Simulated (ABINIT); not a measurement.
# Ti2O (P-3m1) in ABINIT: relaxation of cell and atoms with r2SCAN

Aim: the relaxation of cell and atoms of Ti2O with r2SCAN.

Everything below comes from runs of ABINIT 10.8.3 (patched build). Logs are shortened: lines on timing, memory, paths and dates and some standing lists are left out, and cuts for length are marked. The log counts tension as positive stress, the text compression.

## (1) The structure

The structure is trigonal, space group P-3m1 (No. 164). Conventional cell: a = 2.919 Å, b = 2.919 Å, c = 4.713 Å, α = 90.00°, β = 90.00°, γ = 120.00°. Ti (site symmetry 3m) has 3 O at 2.14 Å as nearest neighbours. Around O (site symmetry -3m) lie 6 Ti at 2.14 Å.

## (2) Relaxation of cell and atoms, r2SCAN

The input, run.abi:

```
# Pseudopotentials
pp_dirpath "./"
pseudos "Ti.GGA_PBE-JTH.xml, O.GGA_PBE-JTH.xml"

# Structure
acell 3*1.0 Angstrom
rprim
     2.9194000000     0.0000000000     0.0000000000
    -1.4597000000     2.5282745638     0.0000000000
     0.0000000000     0.0000000000     4.7130000000
ntypat 2
znucl 22 8
natom 3
typat 1 1 2
xred
     0.3333333333     0.6666666667     0.7212600000
     0.6666666667     0.3333333333     0.2787400000
     0.0000000000     0.0000000000     0.0000000000
chkprim 0
chksymtnons 0
tolsym 1.0e-6

# Plane-wave basis
ecut 761.918815 eV
pawecutdg 50.0

# k points
kptopt 1
ngkpt 8 8 5
nshiftk 1
shiftk 0.0 0.0 0.0

# Exchange and correlation
ixc -497498
usekden 1
pawxcdev 0

# Bands and occupations
nband 19
occopt 3
tsmear 0.05 eV

# SCF cycle
nstep 100
tolvrs 1.0e-7

# Output
iomode 3
prtwf 0
prtden 0
prteig 0
prtebands 0
enunit 2

# Relaxation
ionmov 2
ntime 60
tolmxf 0.0001
optcell 2
dilatmx 1.08
ecutsm 0.5
```

Potentials or basis: JTH PAW PBE v2.0.

Run with:

```
> mpirun --bind-to none -np 4 abinit run.abi > log 2>&1
```

run.abo:

```text
.Version 10.8.3 of ABINIT
 Symmetries : space group P-3 m 1 (#164); Bravais hP (primitive hexag.)
================================================================================
 Values of the parameters that define the memory need of the present run
     intxc =       0    ionmov =       2      iscf =      17    lmnmax =      18
     lnmax =       6     mgfft =      48  mpssoang =       3    mqgrid =    3062
     natom =       3  nloc_mem =       2    nspden =       1   nspinor =       1
    nsppol =       1      nsym =      12    n1xccc =       1    ntypat =       2
    occopt =       3   xclevel =       2
       mpw =        2110          nfft =       43200          nkpt =          40
Pmy_natom=         1
 PAW method is used; the additional fine FFT grid is defined by:
   mgfftf=        64    nfftf =    102400
================================================================================
================================================================================

--------------------------------------------------------------------------------
------------- Echo of variables that govern the present computation ------------
--------------------------------------------------------------------------------
 -outvars: echo values of preprocessed input variables --------
            acell      1.8897261259E+00  1.8897261259E+00  1.8897261259E+00 Bohr
              amu      4.78800000E+01  1.59994000E+01
          chkprim           0
      chksymtnons           0
          dilatmx      1.08000000E+00
             ecut      2.80000000E+01 Hartree
           ecutsm      5.00000000E-01 Hartree
           enunit           2
           ionmov           2
              ixc     -497498
         kptrlatt        8    0    0      0    8    0      0    0    5
          kptrlen      4.41349316E+01
            natom           3
            nband          19
            ngfft          30      30      48
          ngfftdg          40      40      64
             nkpt          40
            nstep         100
             nsym          12
            ntime          60
           ntypat           2
           occopt           3
          optcell           2
        pawecutdg      5.00000000E+01 Hartree
         pawxcdev           0
           prtden           0
        prtebands           0
           prteig           0
          prtkden           1
            prtwf           0
            rprim      2.9194000000E+00  0.0000000000E+00  0.0000000000E+00
                      -1.4597000000E+00  2.5282745638E+00  0.0000000000E+00
                       0.0000000000E+00  0.0000000000E+00  4.7130000000E+00
          spgroup         164
           tolmxf      1.00000000E-04
           tolsym      1.00000000E-06
           tolvrs      1.00000000E-07
           tsmear      1.83746611E-03 Hartree
            typat      1  1  2
          usekden           1
           useylm           1
           xangst     -4.3237094227E-17  1.6855163759E+00  3.3992983800E+00
                       1.4597000000E+00  8.4275818793E-01  1.3137016200E+00
                       0.0000000000E+00  0.0000000000E+00  0.0000000000E+00
            xcart     -8.1706266570E-17  3.1851643311E+00  6.4237429584E+00
                       2.7584332260E+00  1.5925821656E+00  2.4825362730E+00
                       0.0000000000E+00  0.0000000000E+00  0.0000000000E+00
             xred      3.3333333333E-01  6.6666666667E-01  7.2126000000E-01
                       6.6666666667E-01  3.3333333333E-01  2.7874000000E-01
                       0.0000000000E+00  0.0000000000E+00  0.0000000000E+00
            znucl       22.00000    8.00000

================================================================================

 chkinp: Checking input parameters for consistency.

================================================================================
== DATASET  1 ==================================================================

--- !DatasetInfo
iteration_state: {dtset: 1, }
dimensions: {natom: 3, nkpt: 40, mband: 19, nsppol: 1, nspinor: 1, nspden: 1, mpw: 2110, }
cutoff_energies: {ecut:  28.0, pawecutdg:  50.0, }
electrons: {nelect:   3.00000000E+01, charge:   0.00000000E+00, occopt:   3.00000000E+00, tsmear:   1.83746611E-03, }
meta: {optdriver: 0, ionmov: 2, optcell: 2, iscf: 17, paral_kgb: 0, }
...

 Real(R)+Recip(G) space primitive vectors, cartesian coordinates (Bohr,Bohr^-1):
 R(1)=  5.5168665  0.0000000  0.0000000  G(1)=  0.1812623  0.1046518  0.0000000
 R(2)= -2.7584332  4.7777465  0.0000000  G(2)=  0.0000000  0.2093037  0.0000000
 R(3)=  0.0000000  0.0000000  8.9062792  G(3)=  0.0000000  0.0000000  0.1122803
 Unit cell volume ucvol=  2.3475339E+02 bohr^3
 Angles (23,13,12)=  9.00000000E+01  9.00000000E+01  1.20000000E+02 degrees

 Coarse grid specifications (used for wave-functions):

[... 1057 lines left out ...]

---SELF-CONSISTENT-FIELD CONVERGENCE--------------------------------------------

--- !BeginCycle
iteration_state: {dtset: 1, itime: 10, icycle: 1, }
solver: {iscf: 17, nstep: 100, nline: 4, wfoptalg: 10, }
tolerances: {tolvrs: 1.00E-07, }
...
[... 96 lines left out ...]
 Difference of energy with previous step (new-old):
           Absolute (Ha)=-1.28608E-07
           Relative     =-1.01799E-09

 At Broyd/MD step  10, gradients are converged :
  max grad (force/stress) = 6.4235E-05 < tolmxf= 1.0000E-04 ha/bohr (free atoms)

================================================================================

 ----iterations are completed or convergence reached----

 Mean square residual over all n,k,spin=   11.273E-10; max=  43.299E-08
 reduced coordinates (array xred) for    3 atoms
       0.333333333333      0.666666666667      0.731596176083
       0.666666666667      0.333333333333      0.268403823917
      -0.000000000000     -0.000000000000      0.000000000000
 rms dE/dt=  2.2052E-04; max dE/dt=  4.6779E-04; dE/dt below (all hartree)
    1       0.000000000000      0.000000000000      0.000467786433
    2       0.000000000000      0.000000000000     -0.000467786433
    3       0.000000000000      0.000000000000      0.000000000000

 cartesian coordinates (angstrom) at end:
    1      0.00000000000000     1.71111509262696     3.52840413727153
    2      1.48186913901877     0.85555754631348     1.29448074461086
    3      0.00000000000000    -0.00000000000000     0.00000000000000

 cartesian forces (hartree/bohr) at end:
    1     -0.00000000000000    -0.00000000000000    -0.00005132652465
    2      0.00000000000000     0.00000000000000     0.00005132652465
    3      0.00000000000000     0.00000000000000    -0.00000000000000
 frms,max,avg= 2.4195556E-05 5.1326525E-05   0.000E+00  0.000E+00  0.000E+00 h/b

 cartesian forces (eV/Angstrom) at end:
    1     -0.00000000000000    -0.00000000000000    -0.00263931601560
    2      0.00000000000000     0.00000000000000     0.00263931601560
    3      0.00000000000000     0.00000000000000    -0.00000000000000
 frms,max,avg= 1.2441855E-03 2.6393160E-03   0.000E+00  0.000E+00  0.000E+00 e/A
 length scales=  5.600653654360  5.600653654347  9.113931563539 bohr
              =  2.963738278038  2.963738278030  4.822884881882 angstroms
 Fermi (or HOMO) energy (hartree) =   0.34549   Average Vxc (hartree)=  -0.45643
 Eigenvalues (hartree) for nkpt=  40  k points:
 kpt#   1, nband= 19, wtk=  0.00313, kpt=  0.0000  0.0000  0.0000 (reduced coord)
  -1.84863   -1.84414   -0.95156   -0.92762   -0.92762   -0.92498   -0.92457   -0.92457
  -0.47977    0.05116    0.11219    0.11219    0.19469    0.33380    0.35377    0.36709
   0.36709    0.38688    0.38688
      occupation numbers for kpt#   1
   2.00000    2.00000    2.00000    2.00000    2.00000    2.00000    2.00000    2.00000
   2.00000    2.00000    2.00000    2.00000    2.00000    1.99655    0.02175    0.00002
   0.00002    0.00000    0.00000
 prteigrs : prtvol=0 or 1, do not print more k-points.

 Fermi (or HOMO) energy (eV) =   9.40118   Average Vxc (eV)= -12.42014
 Eigenvalues (   eV  ) for nkpt=  40  k points:
 kpt#   1, nband= 19, wtk=  0.00313, kpt=  0.0000  0.0000  0.0000 (reduced coord)
 -50.30374  -50.18151  -25.89323  -25.24196  -25.24196  -25.17002  -25.15878  -25.15878
 -13.05534    1.39226    3.05278    3.05278    5.29790    9.08320    9.62669    9.98913
   9.98913   10.52751   10.52751
 prteigrs : prtvol=0 or 1, do not print more k-points.

--- !EnergyTerms
iteration_state     : {dtset: 1, itime: 10, icycle: 1, }
comment             : Components of total free energy in Hartree
kinetic             :  2.32089609197527E+01
hartree             :  2.47126767247568E+01
xc                  : -9.10100927162747E+00
Ewald energy        : -1.02274981278409E+02
psp_core            :  6.73517880308782E+00
local_psp           : -7.70663848558014E+01
PAW spherical_terms :  7.45062099776448E+00
internal            : -1.26334937960476E+02
'-kT*entropy'       : -1.52461162829055E-04
total_energy        : -1.26335090421639E+02
total_energy_eV     : -3.43775294188415E+03
...

--- !EnergyTermsDC
iteration_state     : {dtset: 1, itime: 10, icycle: 1, }
comment             : '"Double-counting" decomposition of free energy'
band_energy         : -1.73500697008368E+01
Ewald energy        : -1.02274981278409E+02
psp_core            :  6.73517880308782E+00
xc_dc               : -2.24603038681417E+01
PAW spherical_terms :  9.01527068458763E+00
internal            : -1.26334905359712E+02
'-kT*entropy'       : -1.52461162829055E-04
total_energy_dc     : -1.26335057820875E+02
total_energy_dc_eV  : -3.43775205477217E+03
...

--- !EnergyTermsWithPAWCore
iteration_state     : {dtset: 1, itime: 10, icycle: 1, }
comment             : 'Components of total free energy, including PAW core contributions'
Total energy        : -1.78340747002144E+03
Total energy DC     : -1.78340743742068E+03
Total energy (eV)   : -4.85289895007213E+04
Total energy DC (eV): -4.85289886136093E+04
...

 rms coord change=  4.8725E-03   atom, delta coord (reduced):
     1        0.000000000000      0.000000000000      0.010336176083
     2        0.000000000000      0.000000000000     -0.010336176083
     3       -0.000000000000     -0.000000000000      0.000000000000

 Cartesian components of stress tensor (hartree/bohr^3)
  sigma(1 1)= -6.42352526E-07  sigma(3 2)=  0.00000000E+00
  sigma(2 2)= -6.42352348E-07  sigma(3 1)=  0.00000000E+00
  sigma(3 3)= -8.31556284E-08  sigma(2 1)=  0.00000000E+00

-Cartesian components of stress tensor (GPa)         [Pressure=  1.3415E-02 GPa]
- sigma(1 1)= -1.88986638E-02  sigma(3 2)=  0.00000000E+00
- sigma(2 2)= -1.88986585E-02  sigma(3 1)=  0.00000000E+00
- sigma(3 3)= -2.44652305E-03  sigma(2 1)=  0.00000000E+00

== END DATASET(S) ==============================================================
================================================================================

 -outvars: echo values of variables after computation  --------
            acell      5.6006536544E+00  5.6006536543E+00  9.1139315635E+00 Bohr
           etotal     -1.2633505782E+02
            fcart     -1.9230935454E-28 -9.6225876596E-28 -5.1326524649E-05
                       9.6154677269E-29  4.2561445417E-28  5.1326524649E-05
                       9.6154677269E-29  5.3664431178E-28 -2.2587545260E-21
            rprim      1.0000000000E+00  0.0000000000E+00  0.0000000000E+00
                      -5.0000000000E-01  8.6602540378E-01  0.0000000000E+00
                       0.0000000000E+00  0.0000000000E+00  1.0000000000E+00
           strten     -6.4235252613E-07 -6.4235234773E-07 -8.3155628352E-08
                       0.0000000000E+00  0.0000000000E+00  0.0000000000E+00
           xangst      3.2002085347E-20  1.7111150926E+00  3.5284041373E+00
                       1.4818691390E+00  8.5555754631E-01  1.2944807446E+00
                       2.6587241497E-29 -6.5737109118E-28  6.9999317606E-19
             xred      3.3333333333E-01  6.6666666667E-01  7.3159617608E-01
                       6.6666666667E-01  3.3333333333E-01  2.6840382392E-01
                      -1.1908815889E-28 -2.5611801100E-28  1.4513993040E-19
 Calculation completed.
```

It took 5.7 min on 4 MPI ranks of Arm Neoverse V2, shared host; peak memory 0.56 GiB.

What came out:

```
Free energy                                           : -3437.7521 eV
Relaxed volume                                        : 12.23 Å³/atom
Relaxed cell                                          : a = 2.964 Å, b = 2.964 Å, c = 4.823 Å, α = 90.00°, β = 90.00°, γ = 120.00°
Space group after relaxing (to 0.05 Å)                : P-3m1 (No. 164)
Energy gained by relaxing                             : 34.9 meV/atom
Ionic steps                                           : 10
Pressure after relaxing                               : 0.0 GPa
Band gap on the k mesh                                : none (metal or under the smearing width)
Valence electrons inside the program's atomic spheres : Ti 10.20; O 4.61
```

Forces in eV/Å, atoms in the order of the input:
```
Ti   0.000  0.000 -0.003
Ti   0.000  0.000  0.003
O    0.000  0.000  0.000
```

Step by step:
```csv
step,energy change (eV),largest force (eV/Å),pressure (GPa),volume (Å³)
1,0.0000,1.0907,10.99,34.79
2,-0.0733,0.7375,3.53,35.97
3,-0.0951,0.3918,-0.46,36.73
4,-0.0979,0.2739,-1.03,36.84
5,-0.1027,0.0146,-0.67,36.81
6,-0.1040,0.0232,-0.24,36.73
7,-0.1049,0.0336,0.23,36.64
8,-0.1050,0.0069,0.14,36.66
9,-0.1048,0.0071,0.05,36.68
10,-0.1048,0.0026,0.01,36.69
```

Final structure:
```
Ti O
1.0
     2.96374    0.00000    0.00000
    -1.48187    2.56667    0.00000
     0.00000    0.00000    4.82288
Ti O
2 1
Direct
  0.33333 0.66667 0.73160
  0.66667 0.33333 0.26840
  0.00000 0.00000 0.00000
```

Caveat: totals of a meta-GGA on PAW files have another zero than those of a GGA; the PAW data sets were made with another functional, which shifts forces and pressure a little; semilocal functionals often make such compounds metallic where correlation or magnetic order opens a gap, which also shifts bond lengths.
